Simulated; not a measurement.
Relaxing SbAs

Level of theory: DFT PBE, scalar-relativistic, plane waves, PAW. Settings: 420 eV cutoff, 15×15×15 k-mesh, Gaussian smearing of 0.10 eV, no spin polarisation.

What was changed: relaxed at 12 GPa.

Other phases may be more stable at this pressure.

Command:

```bash
dft run input.yaml --threads 1 --pin off --max-ram 1331MiB --backend cpu --events-out ev --progress --plain --runs-dir out
```

Input:

```yaml
crystal:
  lattice:
    - [1.9683847142, 1.1364474446, 3.3787231124]
    - [-1.9683847142, 1.1364474446, 3.3787231124]
    - [0.0, -2.2728948893, 3.3787231124]
  atoms:
    - { symbol: Sb, position: [0.2349314562, 0.2349314562, 0.2349314562] }
    - { symbol: As, position: [0.7650665438, 0.7650665438, 0.7650665438] }
basis:
  ecutwfc: 420
kpoints:
  mp_grid: { grid: [15, 15, 15] }
hamiltonian:
  xc: pbe
scf:
  occupations: { method: gaussian, width: 0.1 }
output:
  forces: true
  stress: true
  eigenvalues: true
relax:
  adjacent_minimum: "off"
  f_tol: 0.008
  max_steps: 50
  cell: { stress_tol: 0.08, p_target: 12.0 }
```

F is the free energy. Steps run on the plane waves of an earlier cell, but the last one, and at times one on the way, on a freshly chosen basis, so a repeated geometry can differ a little in energy. The relaxation lowers the enthalpy F + PV at the target pressure, so F itself can rise.

Steps:

```tsv
step	F − F(1) (eV)	largest force component (eV/Å)	V (Å³/atom)	P (GPa)
1	0.0000	0.444	22.674	11.62
2	0.1999	0.029	21.314	15.87
3	0.0260	0.149	22.368	10.45
4	0.0506	0.068	22.168	11.77
5	0.0502	0.020	22.166	12.16
6	0.0479	0.001	22.181	12.02
7	0.0481	0.001	22.181	12.02
```

Relaxed structure:

```cif
data_structure
_symmetry_space_group_name_H-M 'P 1'
_symmetry_Int_Tables_number 1
_cell_length_a 4.0025
_cell_length_b 4.0025
_cell_length_c 4.0025
_cell_angle_alpha 59.055
_cell_angle_beta 59.055
_cell_angle_gamma 59.055
_cell_volume 44.36
loop_
_atom_site_label
_atom_site_type_symbol
_atom_site_fract_x
_atom_site_fract_y
_atom_site_fract_z
_atom_site_occupancy
Sb1 Sb 0.24047 0.24047 0.24047 1
As1 As 0.75953 0.75953 0.75953 1
```

It takes space group R3m (No. 160, trigonal). Conventional cell: a = 3.945 Å, b = 3.945 Å, c = 9.873 Å, α = 90.00°, β = 90.00°, γ = 120.00°. Around Sb (site symmetry 3m) lie 6 As at 2.70 to 2.92 Å. Around As (site symmetry 3m) lie 6 Sb at 2.70 to 2.92 Å.

The run converged. The run took of the order of 70 core-seconds.